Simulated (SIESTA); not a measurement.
Input of a SIESTA 5.4.2 run:

The input run.py:

```python
from ase import Atoms
from ase.calculators.siesta import Siesta
from ase.units import Ry, GPa

atoms = Atoms(
    ['Ta', 'F', 'F', 'F'],
    cell=[
        [3.9012, 0.0, 0.0],
        [0.0, 3.9012, 0.0],
        [0.0, 0.0, 3.9012],
    ],
    scaled_positions=[
        [0.0, 0.0, 0.0],
        [0.0, 0.0, 0.5],
        [0.0, 0.5, 0.0],
        [0.5, 0.0, 0.0],
    ],
    pbc=True,
)

fdf = {
    'SCFMustConverge': False,
    'OccupationFunction': 'FD',
    'ElectronicTemperature': '0.05 eV',
    'MaxSCFIterations': '120',
    'SCF.Mixer.Method': 'Pulay',
    'SCF.Mixer.Weight': '0.25',
    'SCF.Mixer.History': '8',
    'SCF.DM.Tolerance': '5.0e-05',
    'SCF.H.Tolerance': '1.0e-03 eV',
    'WriteForces': 'true',
    'Charge.Mulliken': 'end',
    'PAO.Basis': ['Ta.1 5', 'n=5 0 2', '  3.138 0.000', 'n=6 0 2', '  7.780 0.000', 'n=5 1 2', '  3.782 0.000', 'n=6 1 1', '  7.780', 'n=5 2 2', '  7.210 0.000'],
}
calc = Siesta(
    label="TaF3",
    command="siesta < PREFIX.fdf > PREFIX.out",
    pseudo_path="pseudos",
    pseudo_qualifier="",
    xc=('VDW', 'DRSLL'),
    basis_set="DZP",
    mesh_cutoff=800 * Ry,
    energy_shift=0.003 * Ry,
    kpts=[7, 7, 7],
    spin="non-polarized",
    fdf_arguments=fdf,
)
atoms.calc = calc

print(f"energy = {atoms.get_potential_energy():.6f} eV")
free = atoms.get_potential_energy(force_consistent=True)
print(f"free energy = {free:.6f} eV")
print("forces (eV/A):")
print(atoms.get_forces(apply_constraint=False).round(6))
print("stress (GPa, Voigt order, tension positive):", (atoms.get_stress() / GPa).round(4))
```

Potentials or basis: PseudoDojo 0.4 standard (PBE files), DZP (energy shift 0.003 Ry; two zetas on semicore shells).

Launch:

```sh
$ python run.py
```

Predict the pressure.

32.9 GPa.

Estimate the band gap on the k mesh.

none (metal or under the smearing width).

Caveat: the pressure on the cell as given is tens of GPa; short orbitals over semicore shells can move pressures by several GPa; the potentials were made for another functional, which shifts forces and pressure; the basis of atomic orbitals isn't converged, which shifts pressures, moduli and gaps. Spin-orbit coupling is left out, which matters for the levels of Ta.

The vdW-DF single point behind this (4 atoms in its input) took 77 s on one thread of Intel Xeon Platinum 8488C (Sapphire Rapids). The host was shared with other jobs, which can slow a run.
